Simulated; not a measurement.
All numbers below come from DFT PBE, scalar-relativistic, plane waves, PAW. Settings: cutoff 420 eV, Γ-centred meshes spaced at most about 0.3 Å⁻¹, and about 0.25 Å⁻¹ or finer for metals (2π included), Gaussian smearing. Spin is collinear.

These are static total energies at zero pressure.

**Question.** Which of these relaxed structures of RbMnF4 is the lowest in energy?
1.
(parallel moments up to 3.2 μB)
```
CELL_PARAMETERS angstrom
3.96639 0.00000 0.00000
0.00000 3.96639 0.00000
0.00000 0.00000 6.38766
ATOMIC_POSITIONS crystal
Rb 0.50000 0.50000 0.50000
Mn 0.00000 0.00000 0.00000
F 0.50000 0.00000 0.00000
F 0.00000 0.50000 0.00000
F 0.00000 0.00000 0.29111
F 0.00000 0.00000 0.70889
```

2.
(parallel moments up to 3.1 μB)
```
CELL_PARAMETERS angstrom
4.02116 -4.08678 0.00000
4.02116 4.08678 0.00000
0.00000 0.00000 3.31098
ATOMIC_POSITIONS crystal
Rb 0.00000 0.00000 0.00000
Mn 0.50000 0.50000 0.50000
F 0.65535 0.34465 0.00000
F 0.34465 0.65535 0.00000
F 0.27494 0.27494 0.50000
F 0.72506 0.72506 0.50000
```

3.
(parallel moments up to 3.1 μB)
```
CELL_PARAMETERS angstrom
4.11779 -3.94992 0.00000
4.11779 3.94992 0.00000
-0.08772 0.00000 3.54988
ATOMIC_POSITIONS crystal
Rb 0.00000 0.00000 0.00000
Mn 0.50000 0.50000 0.50000
F 0.34358 0.34358 0.11337
F 0.65641 0.65641 0.88663
F 0.73103 0.26897 0.50000
F 0.26897 0.73103 0.50000
```

**Answer.** 1. The next of these, cell 3, lies 39 meV/atom higher. Forms: cell 1 P4/mmm; cell 3 C2/m; cell 2 Cmmm. Counting F atoms around Mn and Rb (those within 1.25 times the shortest such distance or 1.15 times the sum of covalent radii; a plus sign parts nearer from farther groups): cell 1 has Rb 8+8, Mn 6; cell 3 has Rb 6, Mn 4; cell 2 has Rb 6, Mn 2+4. Origin: cell 1 and cell 2, invented; cell 3, invented, then shaken at random and relaxed again. The lowest form computed isn't among them: it has space group P2_1/c (No. 14), 16.3 Å³/atom, is reached from a Materials Project cell and lies 27 meV/atom below the best shown.

In such compounds of Mn a zero gap at this level may well be an artefact, since no Hubbard U is applied. The magnetic state reached may not be the lowest. Cells relaxed within their symmetry can be saddle points. Some structure types and database cells were kept out of the candidates from the start, so a known form may be missing.
